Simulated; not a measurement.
A run of the program is set up as follows.

Contents of input:

```
crystal:
  lattice:
    - [0.0, 2.75, 2.75]
    - [2.75, 0.0, 2.75]
    - [2.75, 2.75, 0.0]
  atoms:
    - { symbol: Ba, position: [0.0, 0.0, 0.0] }
    - { symbol: O, position: [0.5, 0.5, 0.5] }
hamiltonian:
  xc: hse06
  pseudopotentials: { kind: paw_fr }
magnetization:
  noncollinear: true
  spin_orbit: true
kpoints:
  mp_grid: { grid: [4, 4, 4] }
scf:
  occupations: { method: fermi_dirac, width: 0.05 }
output:
  forces: true
  stress: true
  eigenvalues: true
```

Problem. What does it give for the band gap on the k mesh?

Solution. 3.20 eV, direct.

Problem. What does it give for the pressure?

Solution. 1.3 GPa.

Caveat: the k mesh is coarse (spacing up to 0.49 Å⁻¹), so the values aren't converged, least of all with exact exchange; the PAW data sets come from PBE, with cores solved anew for the run's functional, which leaves a small shift of forces and pressure; the thresholds are loose for stress. A k mesh can miss the band edges.

A run of the HSE06 single point with spin-orbit coupling behind this (2 atoms in its input) took 47 s on 2 threads of Arm Neoverse V1, with a peak memory of 0.82 GiB. The host was shared, so the time is rough. The program was a development build.
